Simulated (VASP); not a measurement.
Here is a VASP 6.6.1 calculation.

Contents of INCAR:

```
SYSTEM = MgCu4Sn
PREC = Accurate
ENCUT = 520
EDIFF = 1E-7
ISMEAR = -1
SIGMA = 0.05
LREAL = .FALSE.
LASPH = .TRUE.
NELM = 80
ALGO = Normal
ISIF = 2
LWAVE = .FALSE.
LCHARG = .TRUE.
GGA = PE
LELF = .TRUE.
LVHAR = .TRUE.
NBANDS = 39
```

Contents of KPOINTS:

```
regular mesh
0
G
  7 7 7
  0 0 0
```

The input POSCAR:

```
MgCu4Sn
1.0
    0.0000000000      3.5210000000      3.5210000000
    3.5210000000      0.0000000000      3.5210000000
    3.5210000000      3.5210000000      0.0000000000
Sn Cu Mg
1 4 1
Direct
    0.0000000000      0.0000000000      0.0000000000
    0.8750000000      0.3750000000      0.3750000000
    0.3750000000      0.3750000000      0.3750000000
    0.3750000000      0.3750000000      0.8750000000
    0.3750000000      0.8750000000      0.3750000000
    0.7500000000      0.7500000000      0.7500000000
```

Potentials or basis: VASP PAW PBE potentials, release 64 (Sn_d, Cu, Mg).

Command:

```bash
$ cat potpaw_PBE.64/Sn_d/POTCAR potpaw_PBE.64/Cu/POTCAR potpaw_PBE.64/Mg/POTCAR > POTCAR
$ mpirun -np 1 vasp_std > vasp.out
```

Task: Predict the pressure.

Result: 2.1 GPa.

Task: Estimate the band gap on the k mesh.

Result: None (metal or under the smearing width).

The PBE single point behind this (6 atoms in its input) took 78 s on one MPI rank of Intel Xeon Platinum 8559C (Emerald Rapids). The host was shared with other jobs, which can slow a run.
